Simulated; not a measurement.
**NaHg2: zone-centre modes under pressure**

NaHg2, P6/mmm, a = 5.046 Å, c = 3.176 Å. The structure is a COD entry; whether it is the stable form wasn't checked. The program: PBEsol, PAW, 420 eV, Γ-centred 12×12×14 mesh on 3 atoms, Fermi-Dirac smearing 0.15 eV; no spin polarisation. Cell and atoms are relaxed at each pressure with the symmetry kept; optical modes at Γ by linear response, in cm⁻¹, matched by rank (the highest 3 distinct ones).

| P (GPa) | V (Å³/atom) | ω1 | ω2 | ω3 |
| --- | --- | --- | --- | --- |
| 0 | 23.342 | 94.7 | 103.8 | 132.1 |
| 2 | 22.139 | 104.6 | 113.0 | 147.8 |
| 6 | 20.587 | ? | ? | ? |

Question: Get each mode's Grüneisen parameter γ = −d ln ω/d ln V from the other rows and predict the missing frequencies.

Answer: ln(V/V0) = 0.0000, -0.0529, -0.1256; a line through ln(ω/ω0) of the 2 known rows gives ω1: γ = 1.880, predicted 119.9, computed 120.2; ω2: γ = 1.605, predicted 127.0, computed 126.7; ω3: γ = 2.123, predicted 172.5, computed 171.0. The worst miss is 0.9 %, or 4 % of the shift under pressure, so a constant γ serves at that level. In a metal these frequencies hang on the mesh and smearing.

Spin–orbit coupling is left out, which can shift energies with elements as heavy as these.

Timing: 3 timed runs behind this (PBEsol phonon) took 4.9 to 5.2 min of wall time each, on one thread of Arm Neoverse V1. Launch command: `dft run input.yaml --threads 1 --pin off --max-ram 3072MiB --backend cpu --events-out ev --progress --plain --runs-dir out`. The hosts were shared with other jobs. The program was a development build.
